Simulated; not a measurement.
A relaxation computed with an electronic-structure code, from input to last step.

```yaml
crystal:
  lattice:
    - [-4.660302959, 0.0, 0.0]
    - [0.0, 6.5906636494, 0.0]
    - [0.0, 0.0, -9.320605918]
  atoms:
    - { symbol: Cd, position: [0.0, 0.0, 0.0] }
    - { symbol: Te, position: [1.0, 0.75, 0.75] }
    - { symbol: Cd, position: [0.5, 0.5, 0.75] }
    - { symbol: Te, position: [0.5, 0.25, 0.5] }
    - { symbol: Cd, position: [1.0, 0.0, 0.5] }
    - { symbol: Te, position: [1.0, 0.75, 0.25] }
    - { symbol: Mg, position: [0.5, 0.5, 0.25] }
    - { symbol: Te, position: [0.5, 0.25, 1.0] }
basis:
  ecutwfc: 420
kpoints:
  mp_grid: { grid: [8, 6, 4] }
hamiltonian:
  xc: pbe
scf:
  occupations: { method: gaussian, width: 0.01 }
output:
  forces: true
  stress: true
  eigenvalues: true
  populations: true
relax:
  adjacent_minimum: "off"
  f_tol: 0.01
  max_steps: 45
  cell: { stress_tol: 0.05 }
```

```bash
dft run input.yaml --threads 2 --pin off --max-ram 5120MiB --backend cpu --events-out ev --progress --plain --runs-dir out
```

Computed with DFT PBE, scalar-relativistic, plane waves, PAW.

Of 4 frames 3 are shown, positions in Å and forces in eV/Å; the SCF threshold varies from step to step. Steps run on the plane waves of an earlier cell, with a Pulay correction in the pressure. The basis is chosen afresh for the last frame, the zero of the energies, and at times for earlier ones too; energy and pressure step there, also at an unchanged geometry.

```xyz
8
Lattice="-4.6603 0.0000 0.0000 0.0000 6.5907 0.0000 0.0000 0.0000 -9.3206" Properties=species:S:1:pos:R:3:forces:R:3 pbc="T T T" step=1 free_energy_over_end_meV_per_atom=1.65 pressure_GPa=0.05
Cd    0.0000    0.0000    0.0000    0.0000    0.0006    0.0059
Te   -4.6603    4.9430   -6.9905    0.0000   -0.0013    0.0000
Cd   -2.3302    3.2953   -6.9905    0.0000   -0.0076    0.0000
Te   -2.3302    1.6477   -4.6603    0.0000    0.1163    0.1548
Cd   -4.6603    0.0000   -4.6603    0.0000    0.0006   -0.0059
Te   -4.6603    4.9430   -2.3302    0.0000   -0.2457    0.0000
Mg   -2.3302    3.2953   -2.3302    0.0000    0.0206    0.0000
Te   -2.3302    1.6477   -9.3206    0.0000    0.1163   -0.1548
8
Lattice="-4.6654 0.0000 0.0000 0.0000 6.5934 0.0000 0.0000 0.0000 -9.3254" Properties=species:S:1:pos:R:3:forces:R:3 pbc="T T T" step=2 free_energy_over_end_meV_per_atom=1.56 pressure_GPa=-0.10
Cd    0.0000    0.0000   -0.0318    0.0000    0.0021   -0.0054
Te   -4.6654    4.9559   -6.9941    0.0000    0.0439    0.0000
Cd   -2.3327    3.2876   -6.9941    0.0000   -0.0170    0.0000
Te   -2.3327    1.6871   -4.6020    0.0000   -0.1372   -0.1644
Cd   -4.6654    0.0000   -4.6309    0.0000    0.0021    0.0054
Te   -4.6654    4.8529   -2.3314    0.0000    0.2245    0.0000
Mg   -2.3327    3.3097   -2.3314    0.0000    0.0187    0.0000
Te   -2.3327    1.6871   -9.3862    0.0000   -0.1372    0.1644
8
Lattice="-4.6657 0.0000 0.0000 0.0000 6.5866 0.0000 0.0000 0.0000 -9.3189" Properties=species:S:1:pos:R:3:forces:R:3 pbc="T T T" step=4 free_energy_over_end_meV_per_atom=0.00 pressure_GPa=-0.02
Cd    0.0000    0.0006   -0.0179    0.0000    0.0012    0.0021
Te   -4.6657    4.9491   -6.9892    0.0000   -0.0007    0.0000
Cd   -2.3329    3.2888   -6.9892    0.0000   -0.0040    0.0000
Te   -2.3329    1.6639   -4.6290    0.0000    0.0040    0.0053
Cd   -4.6657    0.0006   -4.6416    0.0000    0.0012   -0.0021
Te   -4.6657    4.8907   -2.3297    0.0000   -0.0036    0.0000
Mg   -2.3329    3.3020   -2.3297    0.0000   -0.0020    0.0000
Te   -2.3329    1.6639   -9.3495    0.0000    0.0040   -0.0053
```

The run took 8.1 min on 2 threads of Intel(R) Xeon(R) Processor @ 2.50GHz (Skylake/Cascade Lake), with other jobs on the host, peak memory 1.2 GiB.